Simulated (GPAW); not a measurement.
# ZnSe (Stilleite) (F-43m) in GPAW: settings compared, part 2 of 3

GPAW 26.7.0.

### Step 4. Equation of state, r2SCAN+D4

run.py

```python
from ase.calculators.mixing import SumCalculator
from ase.eos import EquationOfState
from ase.io import Trajectory, read
from ase.units import GPa
from dftd4.ase import DFTD4
from gpaw import GPAW, PW

atoms = read('ZnSe.cif')

traj = Trajectory('eos.traj', 'w')
volumes, energies = [], []
for x in [0.94, 0.96, 0.98, 1.0, 1.02, 1.04, 1.06]:
    a = atoms.copy()
    a.set_cell(atoms.cell * x**(1 / 3), scale_atoms=True)
    calc = GPAW(mode=PW(600),
                xc='MGGA_X_R2SCAN+MGGA_C_R2SCAN',
                kpts={'size': (7, 7, 7), 'gamma': True},
                occupations={'name': 'fermi-dirac', 'width': 0.05},
                nbands=18,
                convergence={'density': 1e-05, 'energy': 1e-05},
                maxiter=150,
                txt=f'eos-{x:.2f}.txt')
    a.calc = SumCalculator([calc, DFTD4(method='r2scan')])
    energies.append(a.get_potential_energy())
    volumes.append(a.get_volume())
    p = -a.get_stress()[:3].mean() / GPa
    calc.write(f'eos-{x:.2f}.gpw')
    traj.write(a)
    print(f'{x:.2f} {volumes[-1]:10.4f} A^3 {energies[-1]:14.6f} eV {p:9.3f} GPa', flush=True)

v0, e0, B = EquationOfState(volumes, energies, eos='birchmurnaghan').fit()
print(f'V0 = {v0:.4f} A^3, E0 = {e0:.6f} eV, B0 = {B / GPa:.2f} GPa')
```

ZnSe.cif

```cif
data_ZnSe
_cell_length_a 4.00759839
_cell_length_b 4.00759839
_cell_length_c 4.00759839
_cell_angle_alpha 60.00000000
_cell_angle_beta 60.00000000
_cell_angle_gamma 60.00000000
_space_group_name_H-M_alt 'P1'
_space_group_name_Hall 'P 1'
_space_group_IT_number 1
loop_
_space_group_symop_operation_xyz
'x,y,z'
loop_
_atom_site_label
_atom_site_type_symbol
_atom_site_symmetry_multiplicity
_atom_site_Wyckoff_symbol
_atom_site_fract_x
_atom_site_fract_y
_atom_site_fract_z
_atom_site_occupancy
Se1 Se 1 a 0.7500000000 0.7500000000 0.7500000000 1
Zn1 Zn 1 a 0.0000000000 0.0000000000 0.0000000000 1
```

Potentials or basis: GPAW PAW data sets (gpaw-data 1.2.1), pw.

Launch:

```bash
$ OMP_NUM_THREADS=1 python run.py
```

The program printed:

```text
__  _  _
 | _ |_)|_||  |
 |__||  | ||/\| - 26.7.0

Input parameters:
  mode=PW(ecut=600.0),
  convergence={'density': 1e-05, 'energy': 1e-05},
  kpts=MonkhorstPack(size=(7, 7, 7), gamma=True),
  maxiter=150,
  nbands=18,
  occupations=Occupations(name='fermi-dirac', width=0.05),
  xc=XC(name='MGGA_X_R2SCAN+MGGA_C_R2SCAN')

Diagonalizing LCAO Hamiltonian
Converting LCAO to pw mode

                        Se

       Zn

Atoms  # Å, Bohr magnetons
|   | symbol |        x |        y |        z |    initial magnetic moments |
|---|--------|----------|----------|----------|-----------------------------|
| 0 |     Se | 5.888682 | 3.399832 | 2.404044 | ( 0.0000,  0.0000,  0.0000) |
| 1 |     Zn | 0.000000 | 0.000000 | 0.000000 | ( 0.0000,  0.0000,  0.0000) |

Unit cell  # Å
| periodic |        x |        y |        z |  lengths |    angles |
|----------|----------|----------|----------|----------|-----------|
|      yes | 3.925788 | 0.000000 | 0.000000 | 3.925788 | 60.000000 |
|      yes | 1.962894 | 3.399832 | 0.000000 | 3.925788 | 60.000000 |
|      yes | 1.962894 | 1.133277 | 3.205392 | 3.925788 | 60.000000 |

Number of symmetries: 24
Symmetry operations  # r_c * U_cc + t_c -> r_c
|    | kind |            matrix            |
|----|------|------------------------------|
|  0 |  E   |  1, 0, 0,  0, 1, 0,  0, 0, 1 |
|  1 |  σ   |  1, 0, 0,  0, 0, 1,  0, 1, 0 |
|  2 |  σ   |  1, 0,-1,  0, 1,-1,  0, 0,-1 |
|  3 |  C3  |  1, 0,-1,  0, 0,-1,  0, 1,-1 |
|  4 |  C3  |  1,-1, 0,  0,-1, 1,  0,-1, 0 |
|  5 |  σ   |  1,-1, 0,  0,-1, 0,  0,-1, 1 |
|  6 |  σ   |  0, 1, 0,  1, 0, 0,  0, 0, 1 |
|  7 |  C3  |  0, 1, 0,  0, 0, 1,  1, 0, 0 |
|  8 |  C2  |  0, 1,-1,  1, 0,-1,  0, 0,-1 |
|  9 |  S4  |  0, 1,-1,  0, 0,-1,  1, 0,-1 |
| 10 |  C3  |  0, 0, 1,  1, 0, 0,  0, 1, 0 |
| 11 |  σ   |  0, 0, 1,  0, 1, 0,  1, 0, 0 |
| 12 |  S4  |  0, 0,-1,  1, 0,-1,  0, 1,-1 |
| 13 |  C3  |  0, 0,-1,  0, 1,-1,  1, 0,-1 |
| 14 |  S4  |  0,-1, 1,  1,-1, 0,  0,-1, 0 |
| 15 |  C2  |  0,-1, 1,  0,-1, 0,  1,-1, 0 |
| 16 |  C3  |  0,-1, 0,  1,-1, 0,  0,-1, 1 |
| 17 |  S4  |  0,-1, 0,  0,-1, 1,  1,-1, 0 |
| 18 |  S4  | -1, 1, 0, -1, 0, 1, -1, 0, 0 |
| 19 |  C3  | -1, 1, 0, -1, 0, 0, -1, 0, 1 |
| 20 |  C3  | -1, 0, 1, -1, 1, 0, -1, 0, 0 |
| 21 |  S4  | -1, 0, 1, -1, 0, 0, -1, 1, 0 |
| 22 |  σ   | -1, 0, 0, -1, 1, 0, -1, 0, 1 |
| 23 |  C2  | -1, 0, 0, -1, 0, 1, -1, 1, 0 |

BZ-sampling:
  Number of BZ points: 343
  Number of IBZ points: 20

  Monkhorst-Pack size: [7, 7, 7]
  Monkhorst-Pack shift: [0, 0, 0]

K-points  # in reciprocal-cell coordinates
|     |                                coordinates |     weight |
|-----|--------------------------------------------|------------|
|   0 | (  0.00000000,   0.00000000,   0.00000000) | 0.00291545 |
|   1 | (  0.14285714,   0.14285714,   0.00000000) | 0.01749271 |
|   2 | (  0.14285714,   0.14285714,   0.14285714) | 0.02332362 |
|   3 | (  0.28571429,   0.14285714,   0.14285714) | 0.03498542 |
|   4 | (  0.28571429,   0.28571429,   0.00000000) | 0.01749271 |
|   5 | (  0.28571429,   0.28571429,   0.14285714) | 0.06997085 |
|   6 | (  0.28571429,   0.28571429,   0.28571429) | 0.02332362 |
|   7 | (  0.42857143,  -0.28571429,  -0.28571429) | 0.03498542 |
|   8 | (  0.42857143,   0.28571429,  -0.42857143) | 0.13994169 |
|   9 | (  0.42857143,   0.28571429,  -0.28571429) | 0.06997085 |
| ... |                                            |            |
|  19 | (  0.42857143,   0.42857143,   0.42857143) | 0.02332362 |

Plane wave coefficients: 1442
Cutoff: 600.0 eV

Spin-components: 1 (collinear spins)
Bands:           18
Projectors:      11
Spin-degeneracy: 2
Datatype:        complex128

Parallelization:
  kpt:    1
  domain: 1
  band:   1

Density:
  Valence electrons: 18.0
  Components: 1
  Grid points: [24 24 24]
  Charge: 0.0  # |e|

Potential:
  Grid points: [24 24 24]

species:
  Se:
    name:    Selenium
    Z:       34.0
    valence: 6
    core:    28
    charge:  0.0  # [|e|]
    compensation charges:
      type: gauss
      rc: 0.27  # [Å]
      lmax: 2
    cutoffs:
      filter: 1.77  # [Å]
      core: 2.67  # [Å]
    projectors
    | kind |    occ | energy [eV] | rcut [Å] |
    |------|--------|-------------|----------|
    |   4s |  2.000 |     -17.277 |    0.847 |
    |   4p |  4.000 |      -6.512 |    1.005 |
    |    s |        |       9.935 |    0.847 |
    |    p |        |      20.699 |    1.005 |
    |    d |        |       0.000 |    0.847 |

    Using partial waves for Se as LCAO basis

  Zn:
    name:    Zinc
    Z:       30.0
    valence: 12
    core:    18
    charge:  0.0  # [|e|]
    compensation charges:
      type: gauss
      rc: 0.37  # [Å]
      lmax: 2
    cutoffs:
      filter: 2.14  # [Å]
      core: 2.28  # [Å]
    projectors
    | kind |    occ | energy [eV] | rcut [Å] |
    |------|--------|-------------|----------|
    |   4s |  2.000 |      -5.977 |    1.286 |
    |   4p |  0.000 |      -1.117 |    1.270 |
    |   3d | 10.000 |     -10.142 |    1.180 |
    |    s |        |      21.234 |    1.286 |
    |    p |        |      26.095 |    1.270 |
    |    d |        |      17.070 |    1.180 |

    Using partial waves for Zn as LCAO basis

Reference energy: -114964.858784  # eV

eigensolver:
  PPCG
  Converge bands: occupied
  niter=2

density mixing:
  MSR1-Mixer
  Pratt-step length: 0.05
  Maximum mixing coefficient: 0.75
  Old densities: 10
  SVD Regularization: 0.005
  Good broyden scale: 1.0
  Trust region scale: 1.0
  Backstep threshold: 4.0
  History deletion threshold: 6.0
  Fourier metric: weight=20.0, sigma=0.015

occupation numbers:
  Fermi-Dirac:
    width: 0.0500  # eV

poisson solver:
  ecut: 4800.0  # eV

xc functional:
  name: MGGA_X_R2SCAN+MGGA_C_R2SCAN with 2 nearest neighbor stencil

convergence criteria:
[... 6 lines left out ...]
|iter     | |      energy | eigst |  dens |
|---------|-|-------------|-------|-------|
|iter:   1| |  -23.939459 | -0.27 |       |
|iter:   2| |  -22.200637 | -0.96 | -1.29 |
|iter:   3| |  -22.901616 | -1.11 | -1.26 |
|iter:   4| |  -22.192639 | -0.88 | -1.01 |
|iter:   5| |  -22.142337 | -1.86 | -1.75 |
|iter:   6| |  -22.148666 | -3.06 | -2.10 |
|iter:   7| |  -22.147899 | -3.99 | -2.67 |
|iter:   8| |  -22.147907 | -5.02 | -3.41 |
|iter:   9| |  -22.147906c| -6.82 | -3.83 |
|iter:  10| |  -22.147906c| -8.25c| -4.76 |
|iter:  11| |  -22.147906c| -8.37c| -5.42c|

Converged in 11 steps
Energy contributions relative to reference atoms: (reference = -114964.858784)

Energy contributions:
  Kinetic:          27.978576
  Coulomb:         -23.797252
  Zero:             -0.122652
  External:          0.000000
  Xc:              -26.206578
  Entropy:          -0.000000
  Spinorbit:         0.000000
  ----------------------------
  Free energy:     -22.147906
  Extrapolated:    -22.147906

dipole moment: (-9.510954, -5.491152, -3.882831)  # |e|*Ang

Fermi level: 5.445
Eigenvalues  # (at kpt = [0.000, 0.000, 0.000])
| band index |      eig [eV] | occ [0-2] |
|------------|---------------|-----------|
|          0 |        -9.885 |     2.000 |
|          1 |        -2.633 |     2.000 |
|          2 |        -2.633 |     2.000 |
|          3 |        -2.633 |     2.000 |
|          4 |        -2.158 |     2.000 |
|          5 |        -2.158 |     2.000 |
[... 10 lines left out ...]
|         16 |        18.236 |     0.000 |
|         17 |        18.236 |     0.000 |

Gap: 2.147 eV
Transition (v -> c):
  (s=0, k=0, n=8, [0.00, 0.00, 0.00]) -> (s=0, k=0, n=9, [0.00, 0.00, 0.00])
No difference between direct/indirect transitions

Stress tensor  # eV/Ang^3
|         x |         y |         z |
|-----------|-----------|-----------|
| -0.025779 |  0.000000 |  0.000000 |
|  0.000000 | -0.025779 |  0.000000 |
|  0.000000 |  0.000000 | -0.025779 |

# Writing to eos-0.94.gpw (mode='')
```

What came out:

| Item | Value |
| --- | --- |
| Equilibrium volume | 22.36 Å³/atom (rough: see the caveat) |
| Bulk modulus | 68 GPa (rough) |

Energy against volume, from the lowest point:
```csv
volume (Å³/atom),energy (meV/atom)
21.391,9.67
21.846,2.62
22.301,0.00
22.757,1.38
23.212,6.29
23.667,14.38
24.122,25.31
```

Caveat: the PAW data sets were made with another functional, which shifts forces and pressure a little.

### Step 5. Band structure, PBEsol, spin-orbit coupling, no magnetisation

run.py

```python
import numpy as np
from ase.dft.bandgap import bandgap
from ase.io import read, write
from ase.units import GPa
from gpaw import GPAW, PW, setup_paths
from gpaw.spinorbit import soc_eigenstates

setup_paths.insert(0, '.')

atoms = read('ZnSe.cif')

calc = GPAW(mode=PW(600),
            xc='PBEsol',
            kpts={'size': (7, 7, 7), 'gamma': True},
            occupations={'name': 'fermi-dirac', 'width': 0.05},
            nbands=18,
            convergence={'density': 1e-05, 'energy': 1e-05},
            maxiter=150,
            txt='gpaw.txt')
atoms.calc = calc
energy = atoms.get_potential_energy()
forces = atoms.get_forces()
stress = atoms.get_stress()
calc.write('gs.gpw')
write('result.traj', atoms)
print(f'Energy: {energy:.6f} eV')
print('Forces (eV/A):')
print(forces.round(4))
print('Stress (GPa):', (stress / GPa).round(3))
print('Fermi level:', round(calc.get_fermi_level(), 4), 'eV')
print(f'Gap: {bandgap(calc)[0]:.4f} eV, direct: {bandgap(calc, direct=True)[0]:.4f} eV')

path = atoms.cell.bandpath('GXWKGLUWLK,UX', npoints=60, eps=1e-4)
bs_calc = calc.fixed_density(kpts=path, symmetry='off', nbands=29,
                             convergence={'bands': 'CBM+6.0', 'eigenstates': 1e-6}, txt='bands.txt')
bs = bs_calc.band_structure()
bs.write('bs.json')
print(f'Gap on the path: {bandgap(bs_calc)[0]:.4f} eV')

soc = soc_eigenstates(bs_calc, theta=90, phi=0)
np.savetxt('soc_bands.dat', soc.eigenvalues(), fmt='%.4f')
mesh = soc_eigenstates('gs.gpw', theta=90, phi=0)
np.savetxt('soc_mesh.dat', mesh.eigenvalues(), fmt='%.4f')
print('Fermi level with spin-orbit coupling:', round(mesh.fermi_level, 4), 'eV')
```

ZnSe.cif is that of step 4.

Potentials or basis: PAW data sets generated in the run's folder for this functional, pw.

Launch:

```bash
$ gpaw-setup -f PBEsol Se Zn
$ OMP_NUM_THREADS=1 python run.py
```

It converged, with:

| Item | Value |
| --- | --- |
| Free energy | -6.8440 eV |
| Pressure | -1.1 GPa |
| Band gap on the k mesh | 1.04 eV, direct |
| Band gap along the path | 1.04 eV, direct |

Levels at the corners of the path, in eV from the valence-band top:
| point | band 16 | band 17 | band 18 | band 19 | band 20 | band 21 |
| --- | --- | --- | --- | --- | --- | --- |
| Γ | 0.00 | 0.00 | 0.00 | 1.04 | 1.04 | 5.51 |
| X | -2.43 | -2.25 | -2.25 | 2.71 | 2.71 | 3.25 |
| W | -2.86 | -2.82 | -2.80 | 5.16 | 5.23 | 5.37 |
| K | -3.21 | -1.94 | -1.94 | 3.34 | 3.34 | 5.33 |
| Γ | 0.00 | 0.00 | 0.00 | 1.04 | 1.04 | 5.51 |
| L | -1.13 | -0.89 | -0.89 | 2.32 | 2.32 | 6.15 |
| U | -3.21 | -1.94 | -1.94 | 3.34 | 3.34 | 5.33 |
| W | -2.86 | -2.82 | -2.80 | 5.16 | 5.23 | 5.37 |
| L | -1.13 | -0.89 | -0.89 | 2.32 | 2.32 | 6.15 |
| K | -3.21 | -1.94 | -1.94 | 3.34 | 3.34 | 5.33 |
| U | -3.21 | -1.94 | -1.94 | 3.34 | 3.34 | 5.33 |
| X | -2.43 | -2.25 | -2.25 | 2.71 | 2.71 | 3.25 |

Caveat: spin-orbit coupling was added after a scalar SCF, so levels and gaps hold it while energy, forces, pressure and moments don't; this program's spin-orbit splittings come out too wide for heavy elements.

[end of part 2 of 3]
